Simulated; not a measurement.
A relaxation computed with an electronic-structure code, from input to last step.

```yaml
crystal:
  lattice:
    - [4.3897541086, 0.0, 0.0]
    - [-2.1948770543, 3.754588592, 0.0]
    - [0.0, 0.0, 7.19979303]
  atoms:
    - { symbol: Bi, position: [0.0, 0.0, 0.0050287116] }
    - { symbol: Te, position: [0.3333333333, 0.6666666667, 0.2463538616] }
    - { symbol: Br, position: [0.6666666667, 0.3333333333, 0.7486174268] }
basis:
  ecutwfc: 420
kpoints:
  mp_grid: { grid: [9, 9, 4] }
hamiltonian:
  xc: pbe
scf:
  occupations: { method: gaussian, width: 0.02 }
output:
  forces: true
  stress: true
  eigenvalues: true
relax:
  adjacent_minimum: "off"
  f_tol: 0.008
  max_steps: 40
  cell: { stress_tol: 0.015, fix: [a, angles] }
```

```bash
dft run input.yaml --threads 1 --pin off --max-ram 1331MiB --backend cpu --events-out ev --progress --plain --runs-dir out
```

Theory: DFT PBE, scalar-relativistic, plane waves, PAW.

Of 4 frames 3 are shown, positions in Å and forces in eV/Å; the SCF threshold varies from step to step. Steps run on the plane waves of an earlier cell, with a Pulay correction in the pressure. The basis is chosen afresh for the last frame, the zero of the energies, and at times for earlier ones too; energy and pressure step there, also at an unchanged geometry.

```xyz
3
Lattice="4.3898 0.0000 0.0000 -2.1949 3.7546 0.0000 0.0000 0.0000 7.1998" Properties=species:S:1:pos:R:3:forces:R:3 pbc="T T T" step=1 free_energy_over_end_meV_per_atom=0.16 pressure_GPa=-0.17
Bi    0.0000    0.0000    0.0362    0.0000   -0.0220    0.0086
Te    0.0000    2.5031    1.7737    0.0000    0.0518   -0.0206
Br    2.1949    1.2515    5.3899    0.0000   -0.0298    0.0119
3
Lattice="4.3898 -0.0003 0.0000 -2.1952 3.7557 0.0000 0.0000 0.0000 7.1995" Properties=species:S:1:pos:R:3:forces:R:3 pbc="T T T" step=2 free_energy_over_end_meV_per_atom=0.05 pressure_GPa=-0.07
Bi    0.0000   -0.0024    0.0373   -0.0001    0.0220   -0.0247
Te   -0.0003    2.5183    1.7672    0.0001   -0.0258    0.0269
Br    2.1949    1.2394    5.3950    0.0000    0.0038   -0.0022
3
Lattice="4.3898 -0.0001 0.0000 -2.1950 3.7549 0.0000 0.0000 0.0000 7.1996" Properties=species:S:1:pos:R:3:forces:R:3 pbc="T T T" step=4 free_energy_over_end_meV_per_atom=0.00 pressure_GPa=-0.12
Bi    0.0000   -0.0009    0.0359    0.0000    0.0078    0.0022
Te   -0.0001    2.5140    1.7707    0.0000   -0.0038   -0.0034
Br    2.1949    1.2417    5.3930    0.0000   -0.0040    0.0012
```

Spin–orbit coupling is left out, which can shift energies with elements as heavy as these. The cell holds layers, and where no dispersion correction was added their binding is poorly described.

Run time: the PBE cell relaxation behind this (3 atoms in its input) took 2.2 min of wall time on one thread (processor not recorded). The program was a development build.
